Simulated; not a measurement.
## Sn3Ge under changes of volume

One of the cells (25.508 Å³/atom); the others are scaled copies at fixed shape and fractional positions:

```
Sn Ge
1.0
     0.00000    3.70882    3.70882
     3.70882    0.00000    3.70882
     3.70882    3.70882    0.00000
Sn Ge
3 1
Direct
  0.50000 0.50000 0.50000
  0.75000 0.75000 0.75000
  0.25000 0.25000 0.25000
  0.00000 0.00000 0.00000
```

The cell comes from a database or a generator and needn't be the stable form of this composition.

```yaml
Program: an electronic-structure code
Functional: PBE
Potentials_or_basis: built-in PAW
Cutoff: "420 eV (not typed: the program's choice for these potentials)"
k_mesh: 6 × 6 × 6
Occupations: fermi-dirac, width 0.05 eV
Spin: no spin polarisation
```

| volume (Å³/atom) | energy over the lowest point (meV/atom) | pressure (GPa) |
| --- | --- | --- |
| 23.978 | ? | ? |
| 24.488 | 7.90 | 2.5 |
| 24.998 | 2.27 | 1.3 |
| 25.508 | 0.00 | 0.3 |
| 26.018 | 0.66 | -0.6 |
| 26.528 | 3.93 | -1.5 |
| 27.039 | 9.66 | -2.2 |

Problem. What does the run at 23.978 Å³/atom give?

Solution. Energy over the lowest point 17.47 meV/atom; pressure 3.8 GPa.

Worked out: A Birch-Murnaghan fit of order 3 (a polynomial in V^(-2/3)) to the other rows has its minimum at 25.64 Å³/atom with B0 = V·E''(V) = 45 GPa and B' = 4.5. It gives 17.19 meV/atom at 23.978 Å³/atom, against the run's 17.47, and -dE/dV = 3.5 GPa, against 3.8.

Energies are extrapolated to zero smearing.

Run times: 7 timed runs behind this (PBE single point; inputs of 4 atoms) needed 1.5 to 2.3 s of wall time each (median 2 s), on 2 threads of Intel Xeon at 2.6 GHz (Ice Lake). Launch command: `dft run input.yaml --threads 2 --pin off --max-ram 5120MiB --backend cpu --events-out ev --progress --plain --runs-dir out`. The hosts were shared, so the times are rough. The program was a development build.
